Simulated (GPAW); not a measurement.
**CaGaSiH in GPAW: convergence with convergence criteria**

Crystal: CaGaSiH.

```
Ga Ca Si H
1.0
     4.09110    0.00000    0.00000
    -2.04555    3.54300    0.00000
     0.00000    0.00000    4.76280
Ga Ca Si H
1 1 1 1
Direct
  0.00000 0.00000 0.55680
  0.33333 0.66667 0.00000
  0.66667 0.33333 0.43370
  0.00000 0.00000 0.92500
```

| Item | Value |
| --- | --- |
| Program | GPAW 26.7.0 |
| Task | convergence study |
| Functional | PBE |
| Potentials or basis | GPAW PAW data sets (gpaw-data 1.2.1) |
| Cutoff | 600 eV |
| Basis | pw |
| k mesh | 6 × 6 × 4 |
| Occupations | fermi-dirac, width 0.05 eV |
| Spin | no spin polarisation |

These are the settings of the first run; the series varies convergence criteria, with any setting tied to it.

Hardware: 1 thread of Arm Neoverse V1 (shared host).

```csv
convergence criteria,"energy less the tightest run, at zero smearing (meV/atom)",SCF cycles,CPU time (s),peak memory (GiB)
density=0.001 energy=0.01 eigenstates=0.0001,0.00,8,16,0.18
default,0.00,10,21,0.18
density=1e-05 energy=1e-05,0.00,11,22,0.18
density=1e-05 forces=0.0001,0.00,12,23,0.18
density=1e-06 energy=1e-06 eigenstates=1e-10,0.00,13,26,0.18
```

Against the tightest run, the energy stays within 1 meV/atom from density=0.001 energy=0.01 eigenstates=0.0001 on. The tightest run that finished is the yardstick and may itself not be fully converged.
